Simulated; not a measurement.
# BaSi: a short molecular-dynamics run

What does BaSi do over 30 steps of 1 fs under a Nosé-Hoover thermostat at 600 K? The cell is a database structure of 4 atoms, taken as it stands, without a relaxation.

All numbers below are computed with an electronic-structure code (DFT PBE, plane waves, PAW, scalar-relativistic, no spin polarisation).

**1. The system as given**

The cell holds 4 atoms (Ba2Si2): a = 6.554 Å, b = 6.554 Å, c = 4.183 Å, α = 90.00°, β = 90.00°, γ = 134.29°.

Structure file:

```xyz
4
Lattice="2.5455 6.0393 0.0000 2.5455 -6.0393 0.0000 0.0000 0.0000 -4.1828" Properties=species:S:1:pos:R:3 pbc="T T T"
Ba    2.5455   -4.3483   -3.1371
Ba    2.5455    4.3483   -1.0457
Si    2.5455   -0.7489   -3.1371
Si    2.5455    0.7489   -1.0457
```

**2. The run**

input.yaml

```yaml
crystal:
  lattice:
    - [2.54550864, 6.03925468, 0.0]
    - [2.54550864, -6.03925468, 0.0]
    - [0.0, 0.0, -4.18277493]
  atoms:
    - { symbol: Ba, position: [0.14, 0.86, 0.75] }
    - { symbol: Ba, position: [0.86, 0.14, 0.25] }
    - { symbol: Si, position: [0.438, 0.562, 0.75] }
    - { symbol: Si, position: [0.562, 0.438, 0.25] }
kpoints:
  mp_grid: { grid: [3, 3, 4] }
magnetization:
  spin_polarized: false
scf:
  occupations: { method: cold, width: 0.15 }
  mixing: { algorithm: broyden, beta: 0.5 }
hamiltonian:
  pseudopotentials: { kind: paw }
  xc: pbe
basis:
  ecutwfc: 420
md:
  timestep: 1.0
  n_steps: 30
  ensemble: nvt_nose_hoover
  temperature: 600.0
  initial_velocities: maxwell_boltzmann
  seed: 391140
```

The run is started by

```console
$ dft run input.yaml --threads 2 --pin off --max-ram 2560MiB --backend cpu --events-out ev --progress --plain --runs-dir out
```

The program printed (excerpt; [...] marks lines left out):

```text
Warning: md: disabling space-group detection — thermal motion breaks the input geometry's symmetry, so no spatial operation reduces the k-mesh or symmetrises the density; time reversal is kept, so that k and −k are solved as one point where they differ and the mesh holds both, and exact [...]
Warning: RAYON_NUM_THREADS=2 ignored (pool sized by the plan → 2); use --threads N
[...]
Pseudopotentials: kind: paw
Pseudopotential: Ba, paw, valence charge 10, recommended cutoff 420 eV (normal), Ba.paw
Pseudopotential: Si, paw, valence charge 4, recommended cutoff 420 eV (normal), Si.paw
Functional definition: PBE
[...]
Crystal: 4 atoms, lattice volume = 128.603 Å³
Basis set: ecut = 420 eV, 2501 PW (Γ), exchange–correlation on 90×90×60 points (8 copies of the dense FFT grid, shifted against one another)
Bands: 18, of which v1, the nominal top of the filled ones, is band 14 counted from 1 (13 counted from 0)
Symmetry: 1 space group operations
k-points: 19 of 36 (time reversal used)
[...]
SCF iter   1: F=—  HF=-13172.451376 eV  |F-HF|=—  |Δ(HF+E_count)|=         —  Δρ=1.92e-3  dr2=9.70e-3  ethr=1.77e-3  ⟨swp⟩=6.9  Hψ=2028  notcnv=0
[...]
WARN: on these k-points the computed levels leave a gap of 0.3891 eV at the electron count, 2.6 widths of the cold smearing (0.1500 eV); against the step filling of these same bands (every level under the gap full, every level over it empty) smearing changes F+E_penalty+E_count by +3.358 [...]
md step     0: t =     0.00 fs  T =   600.0 K  F+E_penalty+E_count = -13172.45063613 eV  E_kin = 0.232668 eV  conserved = -13172.21796813 eV  (8 SCF iters)
[...]
md step     1: t =     1.00 fs  T =   599.9 K  F+E_penalty+E_count = -13172.45058595 eV  E_kin = 0.232619 eV  conserved = -13172.21796738 eV  (6 SCF iters)
[...]
SCF iter   1: F=—  HF=-13172.450238 eV  |F-HF|=—  |Δ(HF+E_count)|=         —  Δρ=2.40e-4  dr2=2.08e-4  ethr=4.10e-7  ⟨swp⟩=3.1  Hψ=2371  notcnv=0
[...]
```

**3. The log goes on**

The log, continued (excerpt; [...] marks lines left out):

```text
[...]
SCF iter   2: F=—  HF=-13172.450196 eV  |F-HF|=—  |Δ(HF+E_count)|=   4.22e-5  S|Δr|=    0.00e0  Δρ=1.21e-4  dr2=3.43e-5  ethr=4.10e-7  ⟨swp⟩=2.0  Hψ=430  notcnv=0  κ⁻¹=1.0e0(r=1)
[...]
WARN: on these k-points the computed levels leave a gap of 0.3780 eV at the electron count, 2.5 widths of the cold smearing (0.1500 eV); against the step filling of these same bands (every level under the gap full, every level over it empty) smearing changes F+E_penalty+E_count by +3.385 [...]
md step     2: t =     2.00 fs  T =   598.9 K  F+E_penalty+E_count = -13172.45019287 eV  E_kin = 0.232226 eV  conserved = -13172.21796671 eV  (6 SCF iters)
[...]
md step     9: t =     9.00 fs  T =   569.6 K  F+E_penalty+E_count = -13172.43882129 eV  E_kin = 0.220875 eV  conserved = -13172.21796129 eV  (2 SCF iters)
[...]
md step    16: t =    16.00 fs  T =   510.2 K  F+E_penalty+E_count = -13172.41564467 eV  E_kin = 0.197831 eV  conserved = -13172.21795366 eV  (2 SCF iters)
[...]
Free energy (F): -13172.366548 eV
F+E_penalty+E_count: -13172.366549 eV  (lagrangian_ev)
[...]
E sigma→0 (E₀):  -13172.366548 eV
Fermi energy:    8.091487 eV
Smearing:        width narrowed from 0.1500 eV (input) to 0.0510 eV after iteration 7, whose occupations did not sum to the number of electrons (Fermi level in a gap)
Step filling:    the computed levels leave a gap of 0.3799 eV = 7.4 smearing widths at the electron count; against every level under it full and every level over it empty, smearing changes F+E_penalty+E_count by +5.82e-11 meV and its σ→0 estimate by -7.27e-7 meV
[...]
--- Forces (eV/Å), atoms counted from 1 ---
  atom   1  Ba    -0.24999589    -0.14134868    -0.09029520
  atom   2  Ba    -0.06130991    -0.35867636     0.20130876
  atom   3  Si     0.04816889     0.21279219    -0.80968997
  atom   4  Si     0.26313854     0.28724112     0.69867629
[...]
--- MD trajectory: 30 steps, t = 0.0 → 30.0 fs ---
  final state: T = 377.4 K   F+E_penalty+E_count = -13172.36654885 eV   E_kin = 0.146330 eV
  conserved energy: peak-to-peak 3.910e-5 eV (9.775e-6 eV/atom) over 30.0 fs
```

Run time: 93 s. Hardware: 2 threads of Intel Xeon Platinum 8488C (Sapphire Rapids), shared host; peak memory 0.42 GiB.

**4. The trajectory**

One step in 2; energies are changes from step 0; msd is the mean square displacement from the start, the centre of mass held:

```
time (fs)  T (K)  potential energy change (meV/atom)  conserved energy change (meV/atom)  msd Si (Å²)  msd Ba (Å²)
      0.0    600                                 0.0                                0.00        0.000        0.000
      2.0    599                                 0.1                                0.00        0.000        0.000
      4.0    594                                 0.6                                0.00        0.001        0.000
      6.0    587                                 1.3                                0.00        0.002        0.000
      8.0    576                                 2.3                                0.00        0.003        0.000
     10.0    563                                 3.6                                0.00        0.004        0.001
     12.0    547                                 5.2                                0.00        0.006        0.001
     14.0    529                                 6.9                                0.00        0.008        0.001
     16.0    510                                 8.7                                0.00        0.011        0.002
     18.0    490                                 9.8                                0.00        0.013        0.002
     20.0    469                                11.9                                0.01        0.016        0.003
     22.0    448                                14.0                                0.01        0.018        0.003
     24.0    428                                15.9                                0.01        0.021        0.004
     26.0    409                                17.8                                0.01        0.024        0.005
     28.0    392                                19.5                                0.01        0.026        0.005
     30.0    377                                21.0                                0.01        0.029        0.006
```

time (fs), T (K) and a bar:
```
      0.0        600 ##############################
      1.0        600 ##############################
      3.0        597 ##############################
      4.0        594 #############################
      5.0        591 #############################
      7.0        582 ############################
      8.0        576 ###########################
      9.0        570 ##########################
     10.0        563 #########################
     12.0        547 #######################
     13.0        538 ######################
     14.0        529 ####################
     16.0        510 ##################
     17.0        500 #################
     18.0        490 ###############
     20.0        469 ############
     21.0        459 ###########
     22.0        448 ##########
     23.0        438 ########
     25.0        418 ######
     26.0        409 ####
     27.0        400 ###
     29.0        384 #
     30.0        377
```

**5. Positions and forces**

Positions (Å) and forces (eV/Å):

```xyz
4
Lattice="2.546 6.039 0.000 2.546 -6.039 0.000 0.000 0.000 -4.183" Properties=species:S:1:pos:R:3:forces:R:3 pbc="T T T" time_fs=4.0 T=594 dE=0.0022
Ba    2.552   -4.353   -3.136   -0.044   -0.199   -0.023
Ba    2.543    4.360   -1.048   -0.003    0.123    0.038
Si    2.542   -0.770   -3.118    0.007    0.505   -0.145
Si    2.531    0.731   -1.059    0.040   -0.429    0.131
4
Lattice="2.546 6.039 0.000 2.546 -6.039 0.000 0.000 0.000 -4.183" Properties=species:S:1:pos:R:3:forces:R:3 pbc="T T T" time_fs=8.0 T=576 dE=0.0094
Ba    2.558   -4.357   -3.135   -0.085   -0.198   -0.045
Ba    2.541    4.373   -1.050   -0.008    0.048    0.075
Si    2.538   -0.788   -3.100    0.014    0.519   -0.287
Si    2.516    0.711   -1.071    0.080   -0.369    0.257
4
Lattice="2.546 6.039 0.000 2.546 -6.039 0.000 0.000 0.000 -4.183" Properties=species:S:1:pos:R:3:forces:R:3 pbc="T T T" time_fs=11.0 T=555 dE=0.0175
Ba    2.562   -4.360   -3.134   -0.114   -0.196   -0.060
Ba    2.539    4.382   -1.052   -0.013   -0.009    0.102
Si    2.536   -0.800   -3.088    0.018    0.509   -0.389
Si    2.506    0.695   -1.079    0.109   -0.304    0.347
4
Lattice="2.546 6.039 0.000 2.546 -6.039 0.000 0.000 0.000 -4.183" Properties=species:S:1:pos:R:3:forces:R:3 pbc="T T T" time_fs=15.0 T=520 dE=0.0312
Ba    2.568   -4.365   -3.133   -0.149   -0.189   -0.077
Ba    2.537    4.394   -1.054   -0.022   -0.086    0.135
Si    2.532   -0.813   -3.073    0.024    0.470   -0.518
Si    2.492    0.672   -1.089    0.147   -0.195    0.459
4
Lattice="2.546 6.039 0.000 2.546 -6.039 0.000 0.000 0.000 -4.183" Properties=species:S:1:pos:R:3:forces:R:3 pbc="T T T" time_fs=19.0 T=479 dE=0.0435
Ba    2.574   -4.370   -3.132   -0.183   -0.183   -0.084
Ba    2.534    4.406   -1.056   -0.029   -0.155    0.158
Si    2.529   -0.824   -3.061    0.032    0.405   -0.637
Si    2.479    0.648   -1.096    0.181   -0.068    0.563
4
Lattice="2.546 6.039 0.000 2.546 -6.039 0.000 0.000 0.000 -4.183" Properties=species:S:1:pos:R:3:forces:R:3 pbc="T T T" time_fs=22.0 T=448 dE=0.0558
Ba    2.578   -4.374   -3.131   -0.204   -0.173   -0.089
Ba    2.532    4.415   -1.058   -0.037   -0.211    0.175
Si    2.527   -0.830   -3.055    0.037    0.352   -0.710
Si    2.470    0.629   -1.099    0.205    0.032    0.624
4
Lattice="2.546 6.039 0.000 2.546 -6.039 0.000 0.000 0.000 -4.183" Properties=species:S:1:pos:R:3:forces:R:3 pbc="T T T" time_fs=26.0 T=409 dE=0.0713
Ba    2.583   -4.380   -3.130   -0.229   -0.158   -0.092
Ba    2.530    4.427   -1.060   -0.049   -0.286    0.192
Si    2.524   -0.837   -3.049    0.043    0.279   -0.780
Si    2.459    0.605   -1.100    0.235    0.165    0.680
4
Lattice="2.546 6.039 0.000 2.546 -6.039 0.000 0.000 0.000 -4.183" Properties=species:S:1:pos:R:3:forces:R:3 pbc="T T T" time_fs=30.0 T=377 dE=0.0841
Ba    2.588   -4.385   -3.129   -0.250   -0.141   -0.090
Ba    2.527    4.439   -1.061   -0.061   -0.359    0.201
Si    2.521   -0.843   -3.048    0.048    0.213   -0.810
Si    2.450    0.581   -1.098    0.263    0.287    0.699
```

**6. Summary of results**

| quantity | value |
| --- | --- |
| length | 30 steps of 1 fs |
| temperature, first and last step | 600 and 377 K |
| temperature, second half | mean 445 K, from 377 to 520 K |
| potential energy, second half | +14 meV/atom from the start |
| largest change of the conserved energy | 0.01 meV/atom |
| mean square displacement, second half | Si 0.019, Ba 0.004 Å² |

**Reading.** Against a set 600 K the second half averages 445 K, going from 520 to 377 K over that half; 14 meV/atom has gone into potential energy, and a thermostat that acts over some 100 fs has not made it up in 30 fs. The conserved energy strays from its start by at most 0.01 meV/atom, under 0.1 % of the mean kinetic energy, so a step of 1 fs is short enough over this time. The farthest move is 0.20 Å, against a mean nearest distance of 3.0 Å at the start: no atom has changed site so far. Settings off the usual here: scf.mixing.algorithm, scf.mixing.beta. Averages from a run of 30 fs with 4 atoms are rough.
